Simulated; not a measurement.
# AgI: response to strain, part 2 of 2

Aim: deform AgI (equal xx and yy strain of +2 %) and compute stress, forces and field gradients with LAPW, PAW and all-electron datasets made for the crystal.

DFT PBEsol; a database cell (COD). «Crystal datasets» are all-electron PAW datasets made for this crystal.

**5. All-electron PAW on datasets made for the crystal**

Contents of input.yaml:

```yaml
crystal:
  lattice:
    - [4.6716, 0.0, 0.0]
    - [0.0, 4.6716, 0.0]
    - [0.0, 0.0, 6.0]
  atoms:
    - { symbol: Ag, position: [0.0, 0.0, 0.0] }
    - { symbol: Ag, position: [0.5, 0.5, 0.0] }
    - { symbol: I, position: [0.5, 0.0, 0.3] }
    - { symbol: I, position: [0.0, 0.5, 0.7] }
kpoints:
  mp_grid: { grid: [5, 5, 4] }
scf:
  occupations: { method: fermi_dirac, width: 0.01 }
hamiltonian:
  xc: pbesol
  pseudopotentials: { kind: all_electron, datasets: crystal }
output:
  forces: true
  stress: true
  eigenvalues: true
  efg: { contact_densities: true }
```

Command:

```console
$ dft run input.yaml --threads 1 --pin off --max-ram 6144MiB --backend cpu --events-out ev --progress --plain --runs-dir out
```

Log:

```text
hamiltonian.pseudopotentials.datasets: crystal makes datasets for this crystal and solves the spheres of its atoms anew in each pass: cutoff 240.0 eV, the density's 960.0 eV; for an error of 0.50 meV an atom under PBE, 2.0 meV for the cell; an energy difference from a run of another recipe may be off by several times the error for the cell, under r2SCAN by more, where some 0.1 meV an atom stays at smaller errors; Ag in spheres of 1.376 Å, 11 of its electrons in bands, 8 on its site; I in spheres of 1.376 Å, 7 of its electrons in bands, 10 on its site; only band paths and densities of states list, in semicore columns, the levels of the semicore shells that are solved separately: 4s of Ag, 4p of Ag, 4d of I
Ag, I: output.efg is read without spin–orbit coupling, which moves field gradients at and beside such atoms by some per cent and up to a factor of two; PAW files take it under magnetization.noncollinear and magnetization.spin_orbit
Engine: dft
Pseudopotentials: kind: all_electron
Pseudopotential: Ag, paw, valence charge 19, recommended cutoff 240 eV (normal), Koelling and Harmon's equation, gaussian nucleus
Pseudopotential: I, paw, valence charge 17, recommended cutoff 240 eV (normal), Koelling and Harmon's equation, gaussian nucleus
Functional definition: PBEsol
  exchange = pbesol_x
  correlation = pbesol_c
Crystal: 4 atoms, lattice volume = 130.943 Å³
Basis set: ecut = 240 eV, 1123 PW (Γ), exchange–correlation on 48×48×64 points (8 copies of the dense FFT grid, shifted against one another)
Bands: 22, of which v1, the nominal top of the filled ones, is band 18 counted from 1 (17 counted from 0)
Symmetry: 16 space group operations
Space group: P4/nmm (ITA 129), of the structure as read, at distance tolerance 5.1e-5 Å
k-points: 18 of 100
Non-local potential: Ag, projectors of the file, l = 0: 1, l = 1: 1, l = 2: 2
Non-local potential: I, projectors of the file, l = 0: 1, l = 1: 1
PAW form: soft (Blöchl's): semilocal exchange-correlation on the pseudo side does not see the compensation charge
PAW one-centre angular grid: Ag, 590 points (default); XC on its mesh's 1875 points in the sphere
PAW one-centre angular grid: I, 110 points (default); XC on its mesh's 1859 points in the sphere
Initial density: superposition of atomic densities (neutral atoms: chi_scale 0, normalization atom)
Initial wavefunctions: pseudopotential atomic-orbital guess
Functional: x = pbesol(κ = 0.804, μ = 0.12345679012345678), c = pbesol(β = 0.046)
iter 1 solved again at ethr=3.05e-3 eV; its pass at ethr=1.00e-1 eV (dr2=1.10e0 eV) is discarded
SCF iter   1: F=—  HF=-676299.442267 eV  |F-HF|=—  |Δ(HF+E_count)|=         —  Δρ=2.15e-2  dr2=9.69e-1  ethr=3.05e-3  ⟨swp⟩=5.4  Hψ=2170  notcnv=0
preconditioner: auto → Resta (q_TF=auto, 2.200 Å⁻¹)  ε∞=7.7  [insulator: Δε(μ)=1.053 eV  Ē_g=7.515 eV  σ=0.010 eV  W_gap=1.00  n_scr=28 (ndim 8)  ℏωp=19.5 eV  f_vac=0.010  D(μ)=0.00/eV (n_scr^D=0)  ε∞_Penn≈7.7]
SCF iter   2: F=—  HF=-676299.216618 eV  |F-HF|=—  |Δ(HF+E_count)|=   2.26e-1  Δρ=7.50e-3  dr2=1.05e-1  ethr=2.69e-3  ⟨swp⟩=3.1  Hψ=868  notcnv=0
SCF iter   3: F=—  HF=-676299.184146 eV  |F-HF|=—  |Δ(HF+E_count)|=   3.25e-2  Δρ=3.49e-3  dr2=1.96e-2  ethr=2.90e-4  ⟨swp⟩=3.5  Hψ=1051  notcnv=0  defer=5
SCF iter   4: F=—  HF=-676299.186806 eV  |F-HF|=—  |Δ(HF+E_count)|=   2.66e-3  Δρ=2.05e-3  dr2=4.65e-3  ethr=5.44e-5  ⟨swp⟩=3.3  Hψ=1112  notcnv=0  defer=4
SCF iter   5: F=—  HF=-676299.187666 eV  |F-HF|=—  |Δ(HF+E_count)|=   8.60e-4  Δρ=9.94e-4  dr2=1.16e-3  ethr=1.29e-5  ⟨swp⟩=2.5  Hψ=801  notcnv=0  defer=6
iter 6 solved again at ethr=1.38e-7 eV; its pass at ethr=3.23e-6 eV (dr2=4.95e-5 eV) is discarded
SCF iter   6: F=—  HF=-676299.187662 eV  |F-HF|=—  |Δ(HF+E_count)|=   3.93e-6  Δρ=1.81e-4  dr2=5.03e-5  ethr=1.38e-7  ⟨swp⟩=3.2  Hψ=1791  notcnv=0  defer=3
SCF iter   7: F=—  HF=-676299.187709 eV  |F-HF|=—  |Δ(HF+E_count)|=   4.72e-5  Δρ=9.50e-5  dr2=1.25e-5  ethr=1.38e-7  ⟨swp⟩=2.7  Hψ=741  notcnv=0  defer=3
SCF iter   8: F=—  HF=-676299.187716 eV  |F-HF|=—  |Δ(HF+E_count)|=   7.05e-6  Δρ=2.35e-5  dr2=1.09e-6  ethr=3.48e-8  ⟨swp⟩=3.2  Hψ=839  notcnv=0  defer=2
SCF iter   9: F=—  HF=-676299.187717 eV  |F-HF|=—  |Δ(HF+E_count)|=   9.87e-7  Δρ=1.14e-5  dr2=3.02e-7  ethr=3.03e-9  ⟨swp⟩=3.1  Hψ=938  notcnv=0  defer=2
SCF iter  10: F=-676299.187718 eV  HF=-676299.187718 eV  |F-HF|=2.54e-8  |Δ(HF+E_count)|=   1.77e-7  Δρ=3.00e-6  dr2=2.30e-8  ethr=8.38e-10  ⟨swp⟩=3.1  Hψ=825  notcnv=0  defer=2
SCF 1 converged in 10 iterations: F = -676299.187718 eV  dr2 = 2.30e-8
  Residual-converged pass: ⟨swp⟩=3.7  Hψ=1036  notcnv=0  max |occ|·‖R‖ = 6.5e-6 eV (tolerance 6.7e-6 eV)  dr2=2.37e-8  dr2_onsite=6.00e-9  max |Δocc| = 0.0e0
SCF converged after 10 iterations
Free energy (F): -676299.187718 eV
Harris-Foulkes:  -676299.187717 eV  (|F-HF|=2.54e-8)
Internal energy: -676299.187718 eV  (E = F + TS)
E sigma→0 (E₀):  -676299.187718 eV
Past the cutoff: the bands carry plane waves up to 1.75 times it, of which those up to 1.5 times it add -0.000329 eV an atom, each by itself; the spheres take 0.000443 eV an atom off the energy for waves past 1.75 times it
By the cutoff:   a pressure is off by up to 0.007 GPa (1.2 times the spheres' own share and the shells' term, over an atom's volume, and 0.004 GPa: a bound that held against runs at twice the plane waves)
Past the cutoffs: a stress includes 0.0015 GPa for waves and charges beyond them, in addition to the slope of what the spheres take
In the spheres:  the bands' charges fall short by 9.4e-7 e at most (sound up to 1e-3), those of shells solved beside the bands by 1.8e-7 e (sound up to 5e-4)
Fermi energy:    9.034658 eV
--- Per-component energies (eV) ---
  The terms above E_closure are by the made datasets' own strengths, without shells solved beside the bands.
--- Forces (eV/Å), atoms counted from 1 ---
  atom   1  Ag     0.00000000     0.00000000    -0.00000000
  atom   2  Ag     0.00000000     0.00000000     0.00000000
  atom   3  I     -0.00000000     0.00000000    -0.66312138
  atom   4  I     -0.00000000     0.00000000     0.66312138
  max |Σ_I F_I| component: 1.11e-16 eV/Å
--- Stress (GPa, compression-positive) ---
       -3.428896       0.000000       0.000000
        0.000000      -3.428896       0.000000
        0.000000       0.000000      -2.769026
  P = ⅓ Tr σ = -3.2089 GPa (-32.089 kbar)
  It holds what live shells' own plane waves past their cutoff add
--- PAW observables at the nuclei: V_zz in 10²¹ V/m², potentials from the cell's mean, atoms counted from 1 ---
  atom   1  Ag V_zz =    -0.371202   η = 0.0000   by run symmetry: allowed
            electrostatic potential = -7472.205794 V   contact ρ = 946946.166879 e/Å³
  atom   2  Ag V_zz =    -0.371202   η = 0.0000   by run symmetry: allowed
            electrostatic potential = -7472.205794 V   contact ρ = 946946.166879 e/Å³
  atom   3  I  V_zz =    +9.581775   η = 0.0000   by run symmetry: allowed
            electrostatic potential = -8885.933739 V   contact ρ = 1601485.106533 e/Å³
  atom   4  I  V_zz =    +9.581775   η = 0.0000   by run symmetry: allowed
            electrostatic potential = -8885.933739 V   contact ρ = 1601485.106533 e/Å³
--- Band table (eV; the first three rows and the last of 18) ---
  k-point 0: bands = ["-4.1379", "-3.5634", "3.9874", "4.5261", "4.5571", "4.5571", "4.7691", "5.1455", "5.1455", "5.6936", "5.8867", "5.9736", "6.2703", "6.6484", "6.6484", "7.7627", "8.4291", "8.4291", "9.6332", "11.6513"]
  k-point 1: bands = ["-4.0690", "-3.6385", "4.0231", "4.4303", "4.4707", "4.4707", "4.7695", "5.2190", "5.2190", "5.7059", "5.8866", "5.9441", "6.2703", "6.8504", "6.8504", "7.5520", "8.1609", "8.1609", "10.4456", "11.8172"]
  k-point 2: bands = ["-3.9575", "-3.7564", "4.1151", "4.2786", "4.4023", "4.4023", "4.7699", "5.2714", "5.2714", "5.7184", "5.8866", "5.9001", "6.2703", "7.2024", "7.2024", "7.4484", "7.7492", "7.7492", "11.6017", "12.1084"]
  k-point 17: bands = ["-3.7098", "-3.6879", "4.3258", "4.5041", "4.8335", "4.8402", "4.9934", "5.0135", "5.3251", "5.3528", "5.6352", "5.7145", "5.8175", "5.8471", "6.3110", "6.8047", "6.8744", "7.3479", "12.3131", "12.7479"]
```

Wall time 11 s (1 thread of Intel Xeon Platinum 8488C (Sapphire Rapids), shared host); peak memory 0.59 GiB.

Read from it: pressure -3.21 GPa; gap on the k mesh 1.20 eV; largest force 0.663 eV/Å; Vzz Ag1 -0.37 (η = 0.00), I3 9.58 (η = 0.00) (10²¹ V/m²).

**6. Side by side**

Stress (GPa, compression positive):

| method | xx | yy | zz | yz | xz | xy |
| --- | --- | --- | --- | --- | --- | --- |
| LAPW | -3.43 | -3.43 | -2.77 | 0.00 | 0.00 | 0.00 |
| PAW | -3.43 | -3.43 | -2.78 | 0.00 | 0.00 | 0.00 |
| crystal datasets | -3.43 | -3.43 | -2.77 | 0.00 | 0.00 | 0.00 |

Forces (eV/Å):

| atom | LAPW x | LAPW y | LAPW z | PAW x | PAW y | PAW z | crystal datasets x | crystal datasets y | crystal datasets z |
| --- | --- | --- | --- | --- | --- | --- | --- | --- | --- |
| Ag1 | 0.000 | 0.000 | 0.000 | 0.000 | 0.000 | 0.000 | 0.000 | 0.000 | 0.000 |
| Ag2 | 0.000 | 0.000 | 0.000 | 0.000 | 0.000 | 0.000 | 0.000 | 0.000 | 0.000 |
| I3 | 0.000 | 0.000 | -0.664 | 0.000 | 0.000 | -0.665 | 0.000 | 0.000 | -0.663 |
| I4 | 0.000 | 0.000 | 0.664 | 0.000 | 0.000 | 0.665 | 0.000 | 0.000 | 0.663 |

| method | pressure (GPa) | gap on the k mesh (eV) | largest force (eV/Å) | Vzz Ag1 (10²¹ V/m²) | Vzz I3 (10²¹ V/m²) | SCF cycles, all passes |
| --- | --- | --- | --- | --- | --- | --- |
| LAPW | -3.21 | 1.20 | 0.664 | – | – | 9 |
| PAW | -3.22 | 1.20 | 0.665 | -0.37 | 9.50 | 7 |
| crystal datasets | -3.21 | 1.20 | 0.663 | -0.37 | 9.58 | 10 |

**7. What came out**

The summary covers parts 1 to 2.

| quantity | value |
| --- | --- |
| pressure | LAPW -3.21, PAW -3.22, crystal datasets -3.21 GPa |
| largest shear or deviatoric stress (LAPW) | 0.44 GPa |

The largest part of the stress beyond the pressure is 0.44 GPa in size, in the zz component; the atoms are carried along and not relaxed. No run of the undeformed cell stands beside it, so the pressure holds what the given cell had before the change. PAW: stress within 0.01 GPa of LAPW, forces within 1 meV/Å. Crystal datasets: stress within 0.01 GPa of LAPW, forces within 1 meV/Å. Spin-orbit coupling is left out, though the cell holds I; in elements this heavy it can shift bands and gaps by tenths of an eV.

The gaps are Kohn-Sham values of a semilocal functional, not quasiparticle or optical gaps. Such gaps usually fall short of the measured ones; spin-orbit coupling, left out here, narrows gaps with I, so the two errors partly cancel.
